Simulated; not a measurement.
# Nb2CS2 (P-3m1): a single-point run

Wanted: a converged single-point run for Nb2CS2 (P-3m1), and a check of what comes out. The structure is shown as the input types it.

Program: an electronic-structure code. Level of theory: Kohn-Sham DFT, with the functional, basis and potentials that each input names. These are calculated values, not measurements.

5 further runs of the same task are left out: 2 for a known fault of the program, 3 set aside as unsound or not needed. Runs told in other sessions of the task aren't counted.

### 1 The system as given

It takes space group P-3m1 (No. 164, trigonal). Conventional cell: a = 3.264 Å, b = 3.264 Å, c = 8.573 Å, α = 90.00°, β = 90.00°, γ = 120.00°. Nb (site symmetry 3m) has 3 C at 2.23 Å and 3 S at 2.49 Å in its first shell of neighbours. C (site symmetry -3m) is surrounded by 6 Nb at 2.23 Å. S (site symmetry 3m) is surrounded by 3 Nb at 2.49 Å.

Coordinates:

```cif
data_structure
_symmetry_space_group_name_H-M 'P 1'
_symmetry_Int_Tables_number 1
_cell_length_a 3.2641
_cell_length_b 3.2641
_cell_length_c 8.5727
_cell_angle_alpha 90.000
_cell_angle_beta 90.000
_cell_angle_gamma 120.000
_cell_volume 79.10
loop_
_atom_site_label
_atom_site_type_symbol
_atom_site_fract_x
_atom_site_fract_y
_atom_site_fract_z
_atom_site_occupancy
Nb1 Nb 0.33333 0.66667 0.13912 1
Nb2 Nb 0.66667 0.33333 0.86088 1
C1 C 0.00000 0.00000 0.00000 1
S1 S 0.33333 0.66667 0.67042 1
S2 S 0.66667 0.33333 0.32958 1
```

### 2 The calculation

Contents of input.yaml:

```yaml
crystal:
  lattice:
    - [3.264105182779, 0.0, 0.0]
    - [-1.632052591389, 2.826798008911, 0.0]
    - [0.0, 0.0, 8.572655380937]
  atoms:
    - { symbol: Nb, position: [0.3333333333333, 0.6666666666667, 0.1391181612475], spin: 2.0 }
    - { symbol: Nb, position: [0.6666666666667, 0.3333333333333, 0.8608817943936], spin: -2.0 }
    - { symbol: C, position: [-1.299821201075e-35, -1.814109811251e-35, -2.515939309352e-08] }
    - { symbol: S, position: [0.3333333333333, 0.6666666666667, 0.6704186694532] }
    - { symbol: S, position: [0.6666666666667, 0.3333333333333, 0.3295814000652] }
basis:
  ecutwfc: 420
  ecutrho_ratio: 4
kpoints:
  mp_grid: { grid: [8, 8, 4] }
hamiltonian:
  xc: pbe
  hubbard: { sites: [{ species: S, l: f, u_eff: 4.0 }] }
scf:
  occupations: { method: gaussian, width: 0.05 }
  max_iter: 80
output:
  forces: true
  stress: true
magnetization:
  spin_polarized: true
```

The run is started by

```bash
dft run input.yaml --threads 4 --pin off --max-ram 8192MiB --backend cpu --events-out ev --progress --plain --runs-dir out
```

Log:

```text
Error: inconsistent input (hamiltonian.hubbard.sites[].l, hamiltonian.hubbard.sites[].shell): the file of S doesn't list 4f, and it can't be added: PBE doesn't bind the shell 4f of the free atom, whose level lies at +1.13 eV. Type an atom or ion with it (hamiltonian.pseudopotentials.projection_atoms), take another file or name another shell
```

Wall time 0.1 s (4 threads of Arm Neoverse V1, shared host); peak memory 0.082 GiB.

### 3 Reading the log

The program refused the input before any cycle. The line that matters: «inconsistent input (hamiltonian.hubbard.sites[].l, hamiltonian.hubbard.sites[].shell): the file of S doesn't list 4f, and it can't be added: PBE doesn't bind the shell 4f of the free atom, whose level lies at +1.13 eV ...»

Look at the input: hamiltonian.hubbard.sites is [{species: S, l: f, u_eff: 4.0}]. 

What to do: name an existing shell.

### 4 Outcome

| quantity | value |
| --- | --- |
| ending | refused |
| cause | U on a missing shell |

In words: Nothing from this run should be quoted.
